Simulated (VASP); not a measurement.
A run of VASP 6.6.1:

File INCAR:

```
SYSTEM = TiSi
PREC = Accurate
ENCUT = 500
EDIFF = 1E-6
ISMEAR = 0
SIGMA = 0.02
LREAL = .FALSE.
LASPH = .TRUE.
NELM = 80
ALGO = Normal
ISIF = 2
LWAVE = .FALSE.
LCHARG = .TRUE.
GGA = PE
LELF = .TRUE.
LVHAR = .TRUE.
```

The input KPOINTS:

```
Automatic mesh
0
G
  5 5 4
  0 0 0
```

POSCAR

```
TiSi
1.0
    1.8161780000     -2.1176240000      0.0000000000
    1.8161780000      2.1176240000      0.0000000000
    0.0000000000      0.0000000000      3.8039340000
Ti Si
1 1
Direct
    0.5000000000      0.5000000000      0.0000000000
    0.0000000000      0.0000000000      0.5000000000
```

Potentials or basis: VASP PAW PBE potentials, release 64 (Ti_sv_GW, Si_GW).

The run is started by

```bash
$ cat potpaw_PBE.64/Ti_sv_GW/POTCAR potpaw_PBE.64/Si_GW/POTCAR > POTCAR
$ mpirun -np 1 vasp_std > vasp.out
```

Hardware: 1 thread of Intel(R) Xeon(R) Platinum 8488C (Sapphire Rapids), with other jobs on the host.

Question: Estimate the wall time of this run.

Answer: It took 16 s on 1 thread of Intel(R) Xeon(R) Platinum 8488C (Sapphire Rapids) (shared host), peak memory 0.15 GiB. Counts: scf iterations 15, k points 27.
